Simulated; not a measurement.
## Electric field gradients in WN2

These are results of an electronic-structure code, DFT PBE, scalar-relativistic, plane waves, PAW, not measurements. Settings: 420 eV plane-wave cutoff, Γ-centred 12×12×12 mesh, fixed occupations. No spin polarisation.

Relaxed structure:
```yaml
crystal:
  lattice:
    - [1.50887, 0.87115, 5.77835]
    - [-1.50887, 0.87115, 5.77835]
    - [0.00000, -1.74229, 5.77835]
  atoms:
    - { symbol: W, position: [0.00000, 0.00000, 0.00000] }
    - { symbol: N, position: [0.27335, 0.27335, 0.27335] }
    - { symbol: N, position: [0.72665, 0.72665, 0.72665] }
```

Spin–orbit coupling is left out, which matters for gradients at heavy nuclei.

Give V_zz (10²¹ V/m²) and the asymmetry η at each distinct site.

Results:

```json
{"atom": "W (atom 1)", "V_zz": "-3.04", "η": "0.00"}
{"atom": "N (atom 2)", "V_zz": "0.986", "η": "0.00"}
```

Cost: 1 run of about 0.13 core-minutes, on Arm Neoverse V1 (shared hosts).